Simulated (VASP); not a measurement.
Input of a VASP 6.6.1 run:

Contents of INCAR:

```
  ALGO = Normal
  EDIFF = 1E-7
  ENCUT = 520
  GGA = PE
  ISIF = 2
  ISMEAR = 0
  LASPH = True
  LCHARG = False
  LREAL = False
  LWAVE = False
  NBANDS = 11
  NELM = 100
  PREC = Accurate
  SIGMA = 0.05
```

File KPOINTS:

```
k-points
0
Gamma
  10 10 10
```

Contents of POSCAR:

```
MgTe
1.0
    0.0780253745      2.9723952200      2.9723952200
    3.0504205945      0.0000000000      3.0504205945
    2.9723952200      2.9723952200      0.0780253745
Mg Te
1 1
Direct
    0.0000000000      0.0000000000      0.0000000000
    0.5000000000      0.5000000000      0.5000000000
```

Potentials or basis: VASP PAW PBE potentials, release 64 (Mg, Te).

Command:

```bash
$ cat potpaw_PBE.64/Mg/POTCAR potpaw_PBE.64/Te/POTCAR > POTCAR
$ mpirun -np 1 vasp_std > vasp.out
```

Question: Estimate the pressure.

Answer: 0.7 GPa.

Question: What does it give for the band gap on the k mesh?

Answer: 0.12 eV, indirect (least direct gap 1.88 eV).

Stress tensor (GPa, compression positive):
```
 0.76  0.00 -1.61
 0.00  0.61  0.00
-1.61  0.00  0.76
```

Caveat: spin-orbit coupling is left out, which moves the levels of the heavy elements. A k mesh can miss the band edges.

Time and hardware: the PBE single point behind this (2 atoms in its input) took 26 s of wall time on one MPI rank of Intel Xeon 6975P-C (Granite Rapids). The host was shared, so the time is rough.
